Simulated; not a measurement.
KBaYB2O6: field gradients at two levels of theory

Cell: a computed structure from the Materials Project (it need not be an observed phase), atoms as given.

Space group R3m:H (No. 160); a = 5.4740, c = 18.1709 Å, γ = 120.00°.

```csv
site,Wyckoff,site symmetry,x,y,z
K,3a,3m,0.0000,0.0000,0.7802
Ba,3a,3m,0.0000,0.0000,0.2077
Y,3a,3m,0.0000,0.0000,0.0020
B4,3a,3m,0.0000,0.0000,0.4132
B5,3a,3m,0.0000,0.0000,0.5898
O6,9b,.m,0.2941,0.1470,0.4129
O9,9b,.m,0.7068,0.8534,0.5892
```

One atom of each set is listed; the run and its k-mesh use a cell of 11 atoms with edges of 6.83, 6.83, 6.83 Å.

First run. The numbers come from a DFT calculation (PBE, plane waves and PAW, scalar-relativistic, 420 eV cutoff, Γ-centred 5×5×5 k-points, Fermi–Dirac smearing 0.02 eV).

```tsv
site	V_zz (10²¹ V/m²)	η
K	3.24	0.00
Ba	9.41	0.00
Y	-2.89	0.00
B4	2.57	0.00
B5	2.54	0.00
O6	-6.46	0.71
O9	-4.86	0.94
```

Second run. The same atoms and settings, except that the functional is r2SCAN and the cutoff is 500 eV.

**Question.** What does the second run give?

**Answer.** 

```
site   V_zz     η  change of V_zz
   K   3.42  0.00           +0.18
  Ba   9.87  0.00           +0.46
   Y  -3.07  0.00           -0.18
  B4   2.70  0.00           +0.13
  B5   2.67  0.00           +0.13
  O6  -6.60  0.68           -0.14
  O9  -5.13  0.88           -0.27
```

The largest change of V_zz is on Ba, from 9.41 to 9.87. In per cent, |V_zz| changes by +5 on K, +5 on Ba, +6 on Y, +5 on B, +2 to +6 on O (all sites that start above 0.5).

Without spin–orbit coupling (the program notes it for Ba and Y) the gradients can shift by some per cent, and by up to a factor of two, as the program warns.
For the second run: The largest force is 0.3 eV/Å, so the atoms aren't at the calculated equilibrium and relaxing them would move these values.

Time and hardware: of two timed runs behind this (inputs of 11 atoms), the shorter needed 50 s of wall time and the longer 1.7 min, on one thread of Intel Xeon Platinum 8488C (Sapphire Rapids). Launch command: `dft run input.yaml --threads 1 --pin off --max-ram 2560MiB --backend cpu --events-out ev --progress --plain --runs-dir out`. The hosts were shared, so the times are rough. The program was a development build.
